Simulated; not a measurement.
**AgI: equation of state**

One table from this session's results is given with a row withheld; the runs are named, their logs left out.

Method: DFT PBEsol, scalar-relativistic.

**The system as given**

The structure is cubic, space group Fm-3m (No. 225). The conventional cell has a = 6.067 Å, b = 6.067 Å, c = 6.067 Å, α = 90.00°, β = 90.00°, γ = 90.00°. Ag (site symmetry m-3m) is surrounded by 6 I at 3.03 Å. I (site symmetry m-3m) is surrounded by 6 Ag at 3.03 Å.

Coordinates:

```cif
data_structure
_symmetry_space_group_name_H-M 'P 1'
_symmetry_Int_Tables_number 1
_cell_length_a 4.2900
_cell_length_b 4.2900
_cell_length_c 4.2900
_cell_angle_alpha 60.000
_cell_angle_beta 60.000
_cell_angle_gamma 60.000
_cell_volume 55.83
loop_
_atom_site_label
_atom_site_type_symbol
_atom_site_fract_x
_atom_site_fract_y
_atom_site_fract_z
_atom_site_occupancy
Ag1 Ag 0.00000 0.00000 0.00000 1
I1 I 0.50000 0.50000 0.50000 1
```

Atoms are numbered in the order of the input: Ag1, I2.

The first run:

The input, input.yaml:

```yaml
crystal:
  lattice:
    - [0.0, 2.992501731, 2.992501731]
    - [2.992501731, 0.0, 2.992501731]
    - [2.992501731, 2.992501731, 0.0]
  atoms:
    - { symbol: Ag, position: [0.0, 0.0, 0.0] }
    - { symbol: I, position: [0.5, 0.5, 0.5] }
kpoints:
  mp_grid: { grid: [8, 8, 8] }
  band_path:
    path:
      - [0.0, 0.0, 0.0]
      - [0.5, 0.0, 0.5]
      - [0.625, 0.25, 0.625]
      - [0.375, 0.375, 0.75]
      - [0.0, 0.0, 0.0]
      - [0.5, 0.5, 0.5]
      - [0.5, 0.25, 0.75]
      - [0.5, 0.0, 0.5]
    npoints: 5
scf:
  occupations: { method: fermi_dirac, width: 0.02 }
hamiltonian:
  xc: pbesol
  pseudopotentials: { kind: all_electron, lapw: { basis_error: 0.00025 } }
output:
  forces: true
  stress: true
  eigenvalues: true
```

Run with:

```
$ dft run input.yaml --threads 1 --pin off --max-ram 3072MiB --backend cpu --events-out ev --progress --plain --runs-dir out
```

Steps of the session up to this table: Volume × 0.96, LAPW; Volume × 0.96, PAW; Volume × 0.96, crystal datasets; Volume × 0.99, LAPW; Volume × 0.99, PAW; Volume × 0.99, crystal datasets; Volume × 1.02, LAPW; Volume × 1.02, PAW; Volume × 1.02, crystal datasets; Volume × 1.06, LAPW; Volume × 1.06, PAW; Volume × 1.06, crystal datasets.

One table of the session follows, with a row left open; its other results are not shown here.

It belongs to the step «Fits». 

| method | volume (Å³/atom) | pressure (GPa) | gap on the k mesh (eV) |
| --- | --- | --- | --- |
| LAPW | 26.798 | 0.02 | 0.38 |
| LAPW | 27.635 | -1.31 | 0.47 |
| LAPW | 28.473 | -2.40 | 0.55 |
| LAPW | 29.590 | -3.54 | 0.65 |
| PAW | 26.798 | 0.01 | 0.38 |
| PAW | 27.635 | ? | ? |
| PAW | 28.473 | -2.41 | 0.55 |
| PAW | 29.590 | -3.55 | 0.65 |
| crystal datasets | 26.798 | 0.02 | 0.38 |
| crystal datasets | 27.635 | -1.31 | 0.47 |
| crystal datasets | 28.473 | -2.40 | 0.55 |
| crystal datasets | 29.590 | -3.54 | 0.65 |

Estimate the missing values for PAW, 27.635.

The run gave: pressure (GPa): -1.32; gap on the k mesh (eV): 0.47. In the column «pressure (GPa)» it lies between crystal datasets, 28.473 (-2.40) and LAPW, 27.635 (-1.31).

Caveats from the session: Warnings in the runs' records: gradients without spin orbit, crystal datasets made.

Timing: 12 timed runs behind this (inputs of 2 atoms) needed 2.2 to 7.6 s of wall time each (median 3.5 s), on one thread of Intel Xeon 6975P-C (Granite Rapids). The hosts were shared with other jobs. The program was a development build.
